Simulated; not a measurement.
The system is LaSe.

```
CELL_PARAMETERS angstrom
3.71358 0.00000 0.00000
0.00000 3.71358 0.00000
0.00000 0.00000 3.71358
ATOMIC_POSITIONS crystal
La 0.00000 0.00000 0.00000
Se 0.50000 0.50000 0.50000
```

The cell comes from a database or a generator and needn't be the stable form of this composition.

```yaml
Program: an electronic-structure code
Task: relaxation of cell and atoms
Functional: PBEsol
Dispersion: D4
Potentials_or_basis: all-electron LAPW, scalar-relativistic
Basis_error_allowed: 0.001 eV/atom
k_mesh: 7 × 7 × 7
Occupations: gaussian, width 0.05 eV
Spin: no spin polarisation
```

At the start: volume 25.61 Å³/atom.

Task: How do energy, volume and symmetry change on relaxing?

Result: Over 5 steps the energy falls by 31.0 meV/atom and the volume is 23.80 Å³/atom (-7.0 %); space group Pm-3m (No. 221, to 0.05 Å).

Step by step:
```tsv
step	energy change (eV)	largest force (eV/Å)	volume (Å³)
1	0.0000	0.0000	51.21
2	-0.0338	0.0000	45.39
3	-0.0615	0.0000	47.86
4	-0.0619	0.0000	47.61
5	-0.0619	0.0000	47.61
```

Final structure:
```cif
data_structure
_symmetry_space_group_name_H-M 'P 1'
_symmetry_Int_Tables_number 1
_cell_length_a 3.6243
_cell_length_b 3.6243
_cell_length_c 3.6243
_cell_angle_alpha 90.000
_cell_angle_beta 90.000
_cell_angle_gamma 90.000
_cell_volume 47.61
loop_
_atom_site_label
_atom_site_type_symbol
_atom_site_fract_x
_atom_site_fract_y
_atom_site_fract_z
_atom_site_occupancy
La1 La 0.00000 0.00000 0.00000 1
Se1 Se 0.50000 0.50000 0.50000 1
```

Run time: the PBEsol+D4 cell relaxation behind this (2 atoms in its input) needed 17 s on 2 threads of Arm Neoverse N1, with a peak memory of 0.28 GiB. Command: `dft run input.yaml --threads 2 --pin off --max-ram 6144MiB --backend cpu --events-out ev --progress --plain --runs-dir out`. The host was shared, so the time is rough. The program was a development build.
